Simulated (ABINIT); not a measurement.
The system is Bi.

```xyz
2
Lattice="2.2675 1.3091 3.9380 -2.2675 1.3091 3.9380 0.0000 -2.6183 3.9380" Properties=species:S:1:pos:R:3 pbc="T T T"
Bi    0.0000    0.0000    9.0495
Bi    0.0000    0.0000    2.7645
```

- Program: ABINIT 10.8.3 (patched build)
- Task: relaxation of cell and atoms
- Functional: LDA
- Potentials or basis: JTH PAW LDA v2.0
- Cutoff: 816 eV
- k mesh: 6 × 6 × 6
- Occupations: fermi-dirac, width 0.05 eV
- Spin: no spin polarisation

At the start: pressure -1.5 GPa; volume 35.07 Å³/atom.

Question: How do energy, volume and symmetry change on relaxing?

Answer: Over 12 steps the energy falls by 6.1 meV/atom and the volume is 33.77 Å³/atom (-3.7 %); space group R-3m (No. 166, to 0.05 Å).

The path:
```
step  energy change (eV)  largest force (eV/Å)  pressure (GPa)  volume (Å³)
   1              0.0000                0.0320           -1.54        70.14
   2             -0.0029                0.0092           -1.31        69.81
   3             -0.0103                0.1135            0.05        67.98
   4             -0.0106                0.1001           -0.02        68.03
   5             -0.0117                0.0236           -0.16        67.98
   6             -0.0120                0.0024           -0.09        67.78
   7             -0.0120                0.0045           -0.02        67.65
   8             -0.0120                0.0026            0.01        67.61
   9             -0.0120                0.0011            0.04        67.56
  10             -0.0121                0.0047            0.07        67.51
  11             -0.0121                0.0054            0.06        67.51
  12             -0.0121                0.0024            0.03        67.54
```

Final structure:
```xyz
2
Lattice="2.2435 1.2953 3.8736 -2.2435 1.2953 3.8736 0.0000 -2.5906 3.8736" Properties=species:S:1:pos:R:3 pbc="T T T"
Bi    0.0000    0.0000    8.8867
Bi    0.0000    0.0000    2.7342
```

Time and hardware: the LDA cell relaxation behind this (2 atoms in its input) took 18 min on one thread of Arm Neoverse V1. The command was `abinit run.abi > log 2>&1`. The host was shared with other jobs.
